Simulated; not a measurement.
## Field gradients at the nuclei in Na2CS3

The cell is a Materials Project structure (computed, not necessarily an observed phase), its atoms then relaxed with r2SCAN in this cell.

```
Na C S
1.0
     5.08214   -3.19754    0.00000
     5.08214    3.19754    0.00000
    -2.55426    0.00000    8.24193
Na C S
4 2 6
Direct
  0.42394 0.83308 0.60791
  0.16692 0.57606 0.89209
  0.83308 0.42394 0.10791
  0.57606 0.16692 0.39209
  0.90497 0.09503 0.75000
  0.09503 0.90497 0.25000
  0.63551 0.36449 0.75000
  0.36449 0.63551 0.25000
  0.91056 0.82775 0.61572
  0.17225 0.08944 0.88428
  0.08944 0.17225 0.38428
  0.82775 0.91056 0.11572
```

Atom numbers follow the list; atoms alike are taken as one site, whose name carries the number of the first.

Method: Kohn–Sham DFT, r2SCAN, plane waves and PAW, scalar-relativistic, 500 eV cutoff, Γ-centred 5×5×4 k-points, Fermi–Dirac smearing 0.02 eV.

V_zz is the principal component of the electric field gradient with the largest magnitude, η = (V_xx − V_yy)/V_zz and C_Q = eQV_zz/h. ν_Q = 3|C_Q|/[2I(2I − 1)].

23Na: I = 3/2, Q = 104.0 mb; 33S: I = 3/2, Q = -69.40 mb. Quadrupole moments are those of Pyykkö's year-2017 table.

```csv
site,atoms (order as listed),first shell,C_Q (MHz),η,ν_Q (MHz)
Na,"1, 2, 3, 4",6 S at 2.88–3.11 Å,1.18,0.73,0.588
S7,"7, 8",1 C at 1.72 Å; also 4 Na at 2.98–3.01 Å,-31.8,0.83,15.9
S9,"9, 10, 11, 12",1 C at 1.72 Å; also 4 Na at 2.88–3.11 Å,-31.4,0.81,15.7
```

C has no stable isotope with a ground-state quadrupole moment in the table, so these sites are left out.

The relaxation (3 steps) took 57 s of wall time (3.6 min of CPU time) and 1.6 GiB at its peak, on 4 threads of Arm Neoverse V1 (aarch64; 8 cores open to the job, memory cap 8.0 GiB, no GPU), a shared host with a load of 0.3 a core.
